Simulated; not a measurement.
# SiO2 (P3_121): further runs

The runs below take SiO2 through relaxation of cell and atoms, with PBE+D3(BJ), RPBE.

Program: an electronic-structure code. These are calculated values, not measurements. Logs are shortened: lines on timing, memory, paths and dates and some standing lists are left out, and cuts for length are marked.

## Step 1: The structure

The structure is trigonal, space group P3_121 (No. 152). Conventional cell: a = 4.915 Å, b = 4.915 Å, c = 5.431 Å, α = 90.00°, β = 90.00°, γ = 120.00°. Si (site symmetry 2) has 4 O at 1.61 to 1.62 Å as nearest neighbours. Around O (site symmetry 1) lie 2 Si at 1.61 to 1.62 Å.

The cell comes from a database or a generator and needn't be the stable form of this composition.

## Step 2: Relaxation of cell and atoms, PBE+D3(BJ)

File input.yaml:

```yaml
crystal:
  lattice:
    - [4.9149661767, 0.0, 0.0]
    - [-2.4574830884, 4.2564855678, 0.0]
    - [0.0, 0.0, 5.43130114]
  atoms:
    - { symbol: Si, position: [0.46891141, 0.0, 0.3333333333] }
    - { symbol: Si, position: [0.0, 0.46891141, 0.6666666667] }
    - { symbol: Si, position: [0.53108859, 0.53108859, 0.0] }
    - { symbol: O, position: [0.85582882, 0.58660571, 0.8817756867] }
    - { symbol: O, position: [0.73077689, 0.14417118, 0.5484423533] }
    - { symbol: O, position: [0.41339429, 0.26922311, 0.21510902] }
    - { symbol: O, position: [0.14417118, 0.73077689, 0.4515576467] }
    - { symbol: O, position: [0.58660571, 0.85582882, 0.1182243133] }
    - { symbol: O, position: [0.26922311, 0.41339429, 0.78489098] }
hamiltonian:
  xc: pbe
  pseudopotentials: { kind: paw }
  dispersion: d3bj
kpoints:
  mp_grid: { grid: [6, 6, 5] }
scf:
  occupations: { method: fermi_dirac, width: 0.05 }
output:
  forces: true
  stress: true
  eigenvalues: true
relax:
  f_tol: 0.01
  max_steps: 40
  cell: { stress_tol: 0.05 }
```

Potentials or basis: built-in PAW.

Launch:

```
dft run input.yaml --threads 4 --pin off --max-ram 11264MiB --backend cpu --events-out ev --progress --plain --runs-dir out
```

Log:

```text
Warning: RAYON_NUM_THREADS=4 ignored (pool sized by the plan → 4); use --threads N
Engine: dft, x86_64-unknown-linux-gnu
Pseudopotentials: kind: paw
Pseudopotential: Si, paw, valence charge 4, recommended cutoff 420 eV (normal), Si.paw
Pseudopotential: O, paw, valence charge 6, recommended cutoff 420 eV (normal), O.paw
Functional definition: PBE
  parameter kappa = 0.804
  parameter beta = 0.06672455060314922
  exchange = pbe_x(kappa = kappa, mu = beta*pi^2/3)
  correlation = pbe_c(beta = beta)
Crystal: 9 atoms, lattice volume = 113.625 Å³
Basis set: ecut = 420 eV, 2209 PW (Γ), exchange–correlation on 72×72×80 points (8 copies of the dense FFT grid, shifted against one another)
Bands: 33, of which v1, the nominal top of the filled ones, is band 24 counted from 1 (23 counted from 0)
Symmetry: 6 space group operations
Space group: P3121 (ITA 152), of the structure as read, at distance tolerance 4.8e-5 Å
k-points: 27 of 180 (time reversal used)
Non-local potential: Si, projectors of the file, l = 0: 2, l = 1: 2, l = 2: 2
Non-local potential: O, projectors of the file, l = 0: 2, l = 1: 2, l = 2: 1
PAW form: soft (Blöchl's): semilocal exchange-correlation on the pseudo side does not see the compensation charge
PAW one-centre angular grid: Si, 110 points (default); XC on 64 Gauss nodes
PAW one-centre angular grid: O, 110 points (default); XC on 64 Gauss nodes
Initial density: superposition of atomic densities (neutral atoms: chi_scale 0, normalization atom), corrected by the library's trained network
Initial wavefunctions: pseudopotential atomic-orbital guess
Functional: x = pbe(κ = 0.804, μ = 0.2195149727645171), c = pbe(β = 0.06672455060314922)
SCF iter   1: F=—  HF=-5323.429959 eV  |F-HF|=—  |Δ(HF+E_count)|=         —  Δρ=1.31e-3  dr2=1.01e-3  ethr=1.77e-3  ⟨swp⟩=6.9  Hψ=4914  notcnv=0  defer=22
preconditioner: auto → Resta (q_TF=auto, 2.363 Å⁻¹)  ε∞=3.0  [insulator: Δε(μ)=5.943 eV  Ē_g=16.961 eV  σ=0.050 eV  W_gap=1.00  n_scr=22 (ndim 8)  ℏωp=24.1 eV  f_vac=0.113  D(μ)=0.00/eV (n_scr^D=0)  ε∞_Penn≈3.0]
SCF iter   2: F=—  HF=-5323.432086 eV  |F-HF|=—  |Δ(HF+E_count)|=   2.13e-3  Δρ=5.73e-4  dr2=1.25e-4  ethr=2.10e-6  ⟨swp⟩=2.6  Hψ=1815  notcnv=0  defer=41
SCF iter   3: F=—  HF=-5323.432561 eV  |F-HF|=—  |Δ(HF+E_count)|=   4.75e-4  Δρ=2.19e-4  dr2=2.78e-5  ethr=2.60e-7  ⟨swp⟩=2.0  Hψ=1237  notcnv=0  defer=41
SCF iter   4: F=—  HF=-5323.432633 eV  |F-HF|=—  |Δ(HF+E_count)|=   7.20e-5  Δρ=3.92e-5  dr2=1.33e-6  ethr=5.80e-8  ⟨swp⟩=2.1  Hψ=1438  notcnv=0  defer=41
SCF iter   5: F=—  HF=-5323.432636 eV  |F-HF|=—  |Δ(HF+E_count)|=   2.63e-6  Δρ=1.10e-5  dr2=1.72e-7  ethr=2.77e-9  ⟨swp⟩=2.4  Hψ=1402  notcnv=0  defer=41
SCF iter   6: F=-5323.432636 eV  HF=-5323.432636 eV  |F-HF|=1.31e-8  |Δ(HF+E_count)|=   4.60e-7  Δρ=2.33e-6  dr2=5.00e-9  ethr=2.08e-10  ⟨swp⟩=11.0  Hψ=4293  notcnv=0
SCF 1 converged in 6 iterations: F = -5323.432636 eV  dr2 = 5.00e-9
relax step   1: F+E_penalty+E_count = -5323.43263647 eV  Δ(F+E_penalty+E_count) = +0.000e0 eV  max|allowed force component| = 2.536e-1 eV/Å  Δτ_max = 0.0000 Å  P = +3.465 GPa  Ω = 113.625 Å³  (6 SCF iters, dr2 threshold 1.00e-7 eV, accepted)
Crystal: 9 atoms, lattice volume = 114.465 Å³
Basis set: ecut = 420 eV, 2221 PW (Γ), exchange–correlation on 72×72×80 points (8 copies of the dense FFT grid, shifted against one another)
Initial density: handed on by an earlier stage of this run
Initial wavefunctions: those handed on with the density
iter 1 solved again at ethr=8.60e-6 eV; its pass at ethr=3.10e-3 eV (dr2=4.13e-3 eV) is discarded
[... 35 lines left out ...]
SCF iter   3: F=—  HF=-5323.462397 eV  |F-HF|=—  |Δ(HF+E_count)|=   1.94e-5  Δρ=4.77e-5  dr2=1.92e-6  ethr=5.85e-8  ⟨swp⟩=2.1  Hψ=1307  notcnv=0
SCF iter   4: F=—  HF=-5323.462397 eV  |F-HF|=—  |Δ(HF+E_count)|=   2.66e-7  Δρ=1.34e-5  dr2=1.41e-7  ethr=4.00e-9  ⟨swp⟩=2.0  Hψ=1377  notcnv=0
SCF iter   5: F=-5323.462397 eV  HF=-5323.462397 eV  |F-HF|=6.76e-9  |Δ(HF+E_count)|=   6.76e-8  Δρ=2.27e-6  dr2=6.36e-9  ethr=1.23e-10  ⟨swp⟩=6.5  Hψ=3679  notcnv=0
SCF 5 converged in 5 iterations: F = -5323.462397 eV  dr2 = 6.36e-9
relax step   5: F+E_penalty+E_count = -5323.46239666 eV  Δ(F+E_penalty+E_count) = -4.629e-4 eV  max|allowed force component| = 5.052e-3 eV/Å  Δτ_max = 0.0024 Å  P = +0.004 GPa  Ω = 113.560 Å³  energy of the carried Pulay correction = +2.487e-4 eV  (5 SCF iters, dr2 threshold 5.91e-8 eV, accepted)
Initial wavefunctions: pseudopotential atomic-orbital guess (no wavefunctions were taken with the density)
iter 1 solved again at ethr=1.37e-7 eV; its pass at ethr=3.10e-3 eV (dr2=6.57e-5 eV) is discarded
SCF iter   1: F=—  HF=-5323.462121 eV  |F-HF|=—  |Δ(HF+E_count)|=         —  Δρ=1.24e-5  dr2=2.89e-8  ethr=1.37e-7  ⟨swp⟩=3.3  Hψ=7354  notcnv=0
eigensolver tolerance schedule: the retry pair's looser diagonalisation over-reported the residual by 2275.94 of it (diagonalisation noise at 0.11 of the residual, at the tolerance the schedule requests for it); recorded, not acted on — ethr = c·dr2/N_el stays at c = 1.0e-1
preconditioner: auto → Resta (q_TF=auto, 2.364 Å⁻¹)  ε∞=3.1  [insulator: Δε(μ)=5.833 eV  Ē_g=16.798 eV  σ=0.050 eV  W_gap=1.00  n_scr=22 (ndim 8)  ℏωp=24.1 eV  f_vac=0.103  D(μ)=0.00/eV (n_scr^D=0)  ε∞_Penn≈3.1]
SCF iter   2: F=—  HF=-5323.462108 eV  |F-HF|=—  |Δ(HF+E_count)|=   1.31e-5  Δρ=6.33e-6  dr2=9.83e-9  ethr=6.02e-11  ⟨swp⟩=3.0  Hψ=1854  notcnv=0
SCF iter   3: F=—  HF=-5323.462108 eV  |F-HF|=—  |Δ(HF+E_count)|=   2.35e-8  Δρ=2.24e-6  dr2=1.72e-9  ethr=2.05e-11  ⟨swp⟩=2.0  Hψ=1380  notcnv=0
SCF iter   4: F=—  HF=-5323.462108 eV  |F-HF|=—  |Δ(HF+E_count)|=   3.56e-9  Δρ=4.07e-7  dr2=1.65e-10  ethr=3.58e-12  ⟨swp⟩=2.7  Hψ=1541  notcnv=0
SCF iter   5: F=-5323.462108 eV  HF=-5323.462108 eV  |F-HF|=9.09e-13  |Δ(HF+E_count)|=  1.17e-10  Δρ=1.20e-7  dr2=1.22e-11  ethr=1.00e-12  ⟨swp⟩=5.8  Hψ=3448  notcnv=0
SCF 6 converged in 5 iterations: F = -5323.462108 eV  dr2 = 1.22e-11
relax step   6: F+E_penalty+E_count = -5323.46210839 eV  Δ(F+E_penalty+E_count) = +2.883e-4 eV  max|allowed force component| = 5.071e-3 eV/Å  Δτ_max = 0.0000 Å  P = +0.001 GPa  Ω = 113.560 Å³  stress off target by 6.52e-3 GPa  SCF on the basis re-selected at this cell (its energy is not comparable with the rows above)  (5 SCF iters)
basis re-selected at this cell: Δ(F+E_penalty+E_count) = +2.883e-4 eV, ΔP = -0.003 GPa vs the last step (what re-selecting the basis moved, of the pressure what is left beyond the Pulay correction that the steps carried, after the strain that the cell walked since its last selection, with what the two solves' SCF thresholds leave and, on support functions, any second-order correction that the steps lacked; it is no measure of the basis error at this ecutwfc). This SCF's stress stands 6.52e-3 GPa from its target on what of the cell is left free (relax.cell.stress_tol is 5.00e-2 GPa) and its largest allowed force component is 5.07e-3 eV/Å (relax.f_tol is 1.00e-2 eV/Å): within both
SCF converged after 5 iterations
Free energy (F): -5323.462108 eV
Harris-Foulkes:  -5323.462108 eV  (|F-HF|=9.09e-13)
Internal energy: -5323.462108 eV  (E = F + TS)
E sigma→0 (E₀):  -5323.462108 eV
Fermi energy:    5.517856 eV
--- Per-component energies (eV) ---
  E_band       = -202.733933
  E_kinetic    = 1205.768219
  E_local      = -2911.992961  (includes V_loc(G=0)·N_el)
  E_nonlocal   = 359.944133
  E_hartree    = 1041.897545
  E_xc         = -612.549219
  E_vxc        = -710.989489  (∫ρ·V_xc dr)
  E_paw        = -2493.267731  (= ΣΔE_a)
  E_vpaw       = -229.274334  (= ΣTr[D̂ρ^β])
  E_aug_tail   = 0.015550  (compensation charges beyond the density's cutoff)
  E_ewald      = -1911.994686
  E_disp       = -1.282958  (pairwise vdW)
  E_smearing   = -0.000000  (= −TS)
  E_closure    = -0.000000  (closes the sum)
  Σ components = -5323.462108   (vs F -5323.462108, Δ=0.00e0)
--- Forces (eV/Å), atoms counted from 1 ---
  atom   1  Si     0.00507109     0.00000000    -0.00000000
  atom   2  Si    -0.00253554     0.00439169    -0.00000000
  atom   3  Si    -0.00253554    -0.00439169     0.00000000
  atom   4  O      0.00297941    -0.00004540    -0.00250152
  atom   5  O     -0.00152902    -0.00255754    -0.00250152
  atom   6  O     -0.00145038     0.00260294    -0.00250152
  atom   7  O     -0.00145038    -0.00260294     0.00250152
  atom   8  O     -0.00152902     0.00255754     0.00250152
  atom   9  O      0.00297941     0.00004540     0.00250152
  max |Σ_I F_I| component: 1.56e-17 eV/Å
--- Stress (GPa, compression-positive) ---
        0.004513       0.000000       0.000000
       -0.000000       0.004513       0.000000
        0.000000       0.000000      -0.006525
  P = ⅓ Tr σ = 0.0008 GPa (0.008 kbar)
--- Band table (eV; the first three rows and the last of 27) ---
  k-point 0: bands = ["-16.7764", "-15.2773", "-15.2773", "-14.6317", "-14.6317", "-14.6246", "-5.5683", "-5.5683", "-2.8033", "-2.7707", "-2.5740", "-2.5740", "-0.3524", "-0.3524", "-0.0950", "0.1397", "1.1305", "1.1305", "1.1639", "1.4995", "1.4995", "1.7174", "2.2398", "2.2398", "8.3506", "11.7136", "11.7136", "12.2835", "12.2835", "13.4706", "14.0068", "14.6976", "14.8156"]
  k-point 1: bands = ["-16.6988", "-15.7099", "-14.9120", "-14.6382", "-14.6269", "-14.6209", "-6.2151", "-4.7643", "-2.9610", "-2.8102", "-2.7990", "-2.2806", "-0.4517", "-0.1516", "-0.0515", "0.2726", "0.9457", "1.0469", "1.1279", "1.1725", "1.4649", "1.8255", "2.2856", "2.3899", "8.7496", "11.5426", "11.8027", "11.8154", "12.6121", "13.3724", "13.6471", "14.4961", "14.5733"]
  k-point 2: bands = ["-16.4746", "-16.1301", "-14.6992", "-14.6377", "-14.6324", "-14.6126", "-6.5771", "-3.9633", "-3.3306", "-2.9340", "-2.9165", "-2.0484", "-0.3021", "-0.0550", "-0.0255", "0.4726", "0.7066", "0.7309", "0.9074", "1.1124", "1.3164", "2.0925", "2.3492", "2.4253", "9.7338", "10.8904", "11.6076", "11.7990", "12.5110", "13.0880", "13.8589", "14.0779", "14.1666"]
  k-point 26: bands = ["-16.1827", "-15.6809", "-15.4718", "-14.7306", "-14.7028", "-14.6736", "-5.2704", "-4.7914", "-3.9202", "-2.5961", "-2.3556", "-2.3285", "-0.6789", "-0.2440", "-0.2103", "0.5965", "0.6412", "0.6866", "1.4424", "1.4945", "1.6357", "1.8712", "1.9275", "2.0977", "11.1888", "11.9891", "12.0973", "12.3989", "12.5805", "12.6928", "13.4860", "13.5087", "14.0435"]
--- Relaxed structure (5 steps of the walk, 5 accepted, 1 SCFs on fresh bases) ---
  F+E_penalty+E_count = -5323.46210839 eV   max|allowed force component| = 5.071e-3 eV/Å   (the final SCF, on the basis selected at the relaxed cell)
  cell:  # Å, volume = 113.5597 Å³
    - [4.917372842487487, 2.8881648792067134e-11, -1.6800955483673905e-19]
    - [-2.458686421268756, 4.258569801459418, 1.680095548356e-19]
    - [-1.85659565886887e-19, 1.0719060033951572e-19, 5.4228487227222475]
  atoms:
    - { symbol: Si, position: [0.4662742413653325, 3.3487401530893853e-20, 0.3333333333333333] }
    - { symbol: Si, position: [5.552793160672655e-17, 0.46627424136533263, 0.6666666666666666] }
    - { symbol: Si, position: [0.5337257586346673, 0.5337257586346673, -4.4360238894747845e-21] }
    - { symbol: O, position: [0.863378408341859, 0.5897570950499966, 0.8866064928673042] }
    - { symbol: O, position: [0.7263786867081379, 0.13662159165814117, 0.5532731595339708] }
    - { symbol: O, position: [0.41024290495000326, 0.2736213132918621, 0.2199398262006375] }
    - { symbol: O, position: [0.13662159165814133, 0.726378686708138, 0.4467268404660291] }
    - { symbol: O, position: [0.5897570950499967, 0.8633784083418589, 0.11339350713269579] }
    - { symbol: O, position: [0.27362131329186223, 0.4102429049500034, 0.7800601737993623] }
```

Run time: 9.9 s. Hardware: 4 threads of Intel Xeon Platinum 8488C (Sapphire Rapids), shared host; peak memory 0.51 GiB.

What came out:

| Quantity | Value |
| --- | --- |
| Free energy | -5323.4621 eV |
| Relaxed volume | 12.62 Å³/atom |
| Relaxed cell | a = 4.917 Å, b = 4.917 Å, c = 5.423 Å, α = 90.00°, β = 90.00°, γ = 120.00° |
| Space group after relaxing (to 0.05 Å) | P3_121 (No. 152) |
| Energy gained by relaxing | 3.3 meV/atom |
| Ionic steps | 6 |
| Pressure after relaxing | 0.0 GPa |
| Largest force after relaxing | 0.005 eV/Å |
| Band gap on the k mesh | 5.83 eV, indirect (least direct gap 6.11 eV) |

Forces on the atoms (eV/Å):
```
Si   0.005  0.000  0.000
Si  -0.003  0.004  0.000
Si  -0.003 -0.004  0.000
O    0.003  0.000 -0.003
O   -0.002 -0.003 -0.003
O   -0.001  0.003 -0.003
O   -0.001 -0.003  0.003
O   -0.002  0.003  0.003
O    0.003  0.000  0.003
```

The path:
| step | energy change (eV) | largest force (eV/Å) | volume (Å³) |
| --- | --- | --- | --- |
| 1 | 0.0000 | 0.2919 | 113.63 |
| 2 | -0.0130 | 0.1937 | 114.46 |
| 3 | -0.0181 | 0.0642 | 115.32 |
| 4 | -0.0293 | 0.0309 | 113.66 |
| 5 | -0.0298 | 0.0051 | 113.56 |
| 6 | -0.0295 | 0.0051 | 113.56 |

Final structure:
```xyz
9
Lattice="4.9174 0.0000 0.0000 -2.4587 4.2586 0.0000 0.0000 0.0000 5.4228" Properties=species:S:1:pos:R:3 pbc="T T T"
Si    2.2928    0.0000    1.8076
Si   -1.1464    1.9857    3.6152
Si    1.3123    2.2729    0.0000
O     2.7955    2.5115    4.8079
O     3.2360    0.5818    3.0003
O     1.3446    1.1652    1.1927
O    -1.1141    3.0933    2.4225
O     0.7773    3.6768    0.6149
O     0.3368    1.7470    4.2301
```

Caveat: odd divisions of the mesh miss points on the zone boundary, where band edges often lie, so the gap on the mesh can be too wide; the plane-wave basis is chosen anew once the cell has moved, so the energies of steps on either side of that aren't comparable; the pressure holds a Pulay correction of +0.6 GPa for the finite cutoff.

## Step 3: Relaxation of cell and atoms, RPBE

Changes to input.yaml since step 2:

```diff
@@ -16,5 +16,4 @@
 hamiltonian:
-  xc: pbe
+  xc: rpbe
   pseudopotentials: { kind: paw }
-  dispersion: d3bj
 kpoints:
```

Potentials or basis: built-in PAW.

Launch:

```
dft run input.yaml --threads 4 --pin off --max-ram 11264MiB --backend cpu --events-out ev --progress --plain --runs-dir out
```

It took 16 s on 4 threads of Intel Xeon 6975P-C (Granite Rapids), shared host; peak memory 0.5 GiB.

Results (log left out):

```
Free energy                            : -5342.0770 eV
Relaxed volume                         : 13.96 Å³/atom
Relaxed cell                           : a = 5.098 Å, b = 5.098 Å, c = 5.582 Å, α = 90.00°, β = 90.00°, γ = 120.00°
Space group after relaxing (to 0.05 Å) : P3_121 (No. 152)
Energy gained by relaxing              : 22.4 meV/atom
Ionic steps                            : 10
Pressure after relaxing                : 0.0 GPa
Largest force after relaxing           : 0.011 eV/Å
Band gap on the k mesh                 : 5.71 eV, indirect (least direct gap 6.03 eV)
```

Forces in eV/Å, atoms in the order of the input:
```
Si  -0.003  0.000  0.000
Si   0.002 -0.003  0.000
Si   0.002  0.003  0.000
O    0.004 -0.005 -0.008
O   -0.007 -0.001 -0.008
O    0.003  0.006 -0.008
O    0.003 -0.006  0.008
O   -0.007  0.001  0.008
O    0.004  0.005  0.008
```

Step by step:
```csv
step,energy change (eV),largest force (eV/Å),volume (Å³)
1,0.0000,0.4097,113.63
2,-0.1012,0.1895,116.64
3,-0.1343,0.0867,120.10
4,-0.1431,0.0558,122.54
5,-0.1437,0.0311,123.47
6,-0.1444,0.0029,123.30
7,-0.1957,0.0029,123.30
8,-0.1952,0.0039,124.94
9,-0.1936,0.0107,125.62
10,-0.2015,0.0106,125.62
```

Final structure:
```xyz
9
Lattice="5.0975 0.0000 0.0000 -2.5488 4.4146 0.0000 0.0000 0.0000 5.5821" Properties=species:S:1:pos:R:3 pbc="T T T"
Si    2.4708    0.0000    1.8607
Si   -1.2354    2.1398    3.7214
Si    1.3133    2.2748    0.0000
O     2.7138    2.5783    4.7990
O     3.4247    0.7751    2.9383
O     1.5077    1.0611    1.0776
O    -1.0411    3.3535    2.6438
O     0.8760    3.6394    0.7831
O     0.1651    1.8362    4.5045
```

Levels at points of the mesh, in eV from the valence-band top:
```csv
k point,band 21,band 22,band 23,band 24,band 25,band 26,band 27,band 28
"(0.00, 0.00, 0.00)",-0.91,-0.36,-0.36,-0.32,5.71,9.09,9.09,9.24
"(0.00, -0.50, 0.00)",-1.02,-0.84,-0.28,0.00,7.77,8.57,9.50,9.66
```

Caveat: odd divisions of the mesh miss points on the zone boundary, where band edges often lie, so the gap on the mesh can be too wide; the plane-wave basis is chosen anew once the cell has moved, so the energies of steps on either side of that aren't comparable; the pressure holds a Pulay correction of +0.5 GPa for the finite cutoff; the PAW data sets come from PBE, with cores solved anew for the run's functional, which leaves a small shift of forces and pressure.
